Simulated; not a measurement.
Levels of theory for ZnSO5H2 (C2/c)

All numbers come from a PAW code. The values are computed, spin-unpolarised, and not measurements.

The cell is ZnSO5H2 (C2/c) from a database structure; cell and atoms were relaxed with r2SCAN. It is monoclinic, C2/c (No. 15); conventional cell a = 6.822 Å, b = 7.712 Å, c = 7.496 Å, β = 116.1°, 9.84 Å³ an atom. Zn has 6 O at 2.05–2.16 Å; H has 1 O at 0.99 Å; S has 4 O at 1.47–1.49 Å; O has 1 S at 1.47 Å and 1 Zn at 2.05 Å; O has 1 S at 1.49 Å and 1 Zn at 2.06 Å; O has 2 H at 0.99 Å and 2 Zn at 2.16 Å.

```yaml
crystal:
  lattice:
    - [3.41098, -3.85603, -0.01876]
    - [3.41098, 3.85603, -0.01876]
    - [-3.26164, 0.00000, 6.74936]
  atoms:
    - { symbol: Zn, position: [0.00000, 0.50000, 0.50000] }
    - { symbol: Zn, position: [0.50000, 0.00000, 0.00000] }
    - { symbol: H, position: [0.37073, 0.45376, 0.79443] }
    - { symbol: H, position: [0.54624, 0.62927, 0.70557] }
    - { symbol: H, position: [0.62927, 0.54624, 0.20557] }
    - { symbol: H, position: [0.45376, 0.37073, 0.29443] }
    - { symbol: S, position: [0.91024, 0.08976, 0.75000] }
    - { symbol: S, position: [0.08976, 0.91024, 0.25000] }
    - { symbol: O, position: [0.78365, 0.18052, 0.90318] }
    - { symbol: O, position: [0.81948, 0.21635, 0.59682] }
    - { symbol: O, position: [0.21635, 0.81948, 0.09682] }
    - { symbol: O, position: [0.18052, 0.78365, 0.40318] }
    - { symbol: O, position: [0.82529, 0.77972, 0.65908] }
    - { symbol: O, position: [0.22028, 0.17471, 0.84092] }
    - { symbol: O, position: [0.17471, 0.22028, 0.34092] }
    - { symbol: O, position: [0.77972, 0.82529, 0.15908] }
    - { symbol: O, position: [0.38372, 0.61628, 0.75000] }
    - { symbol: O, position: [0.61628, 0.38372, 0.25000] }
```

On this one geometry the levels give:
```
 level  k mesh  gap (eV)    kind  edges  least direct gap (eV)
   PBE   6×6×4      4.61  direct      Γ                   4.61
r2SCAN   6×6×4      5.25  direct      Γ                   5.25
 HSE06   4×4×2      6.63  direct      Γ                   6.63
  PBE0   4×4×2      7.39  direct      Γ                   7.39
```
PBE: smearing of 0.02 eV; the others have fixed occupations.
Wave cutoffs: 420 eV, 500 eV (r2SCAN).

With HSE06 the gap is 6.63 eV and direct, at Γ.

r2SCAN covers 32 % of the step from PBE to HSE06. All these functionals give a gap of the same kind, direct.

r2SCAN (ground state on 4×4×4): ε∞: a tensor with principal values 2.57, 2.62, 2.82. Born charges, averaged over directions: Zn +2.47, H +0.68, S +3.66, O -1.60 to -1.27 e. The program notes that the ground state's band table doesn't vouch for all the bands that the response reads.

The meshes of the hybrids are coarse, so their gaps aren't converged to the digits shown.

Run times: 7 timed runs behind this (inputs of 18 atoms) needed 4 to 53 s of wall time each (median 38 s), on one NVIDIA H100 GPU, with 4 threads of AMD EPYC 7R13 (Zen 3). Among them: r2SCAN single point, 4 s; PBE band structure, 7.5 s; HSE06 single point, 31 s; r2SCAN relaxation, 38 s; PBE relaxation, 43 s; PBE0 single point, 53 s. Each time covers all that its run computed. The hosts were shared, so the times are rough. The program was a development build.
